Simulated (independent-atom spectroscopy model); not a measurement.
# Cr₂FeO₄: ion backscattering

Material: Cr₂FeO₄, density 5.06 g/cm³ (from a cell in the Crystallography Open Database). Simulated ion backscattering from a thin film (Rutherford cross sections with L'Ecuyer screening, mean atomic weights, no energy loss or resonances); ideal resolution, and atoms about as light as the ion give no peak.

Conditions: 1.5 MeV ⁴He ions, scattering angle 165°.

```
energy (keV)  assignment  relative intensity  kinematic factor  cross section (b/sr)
         549           O                19.9            0.3659                 0.134
        1108          Cr               100.0            0.7384                  1.35
        1131          Fe                58.7            0.7540                  1.59
```

Question: How do the shares of the listed intensity compare with the atomic fractions?

Answer: Cr: 56.0 % of the intensity, 28.6 % of the atoms; Fe: 32.9 % of the intensity, 14.3 % of the atoms; O: 11.1 % of the intensity, 57.1 % of the atoms. The Rutherford cross section grows roughly as Z².
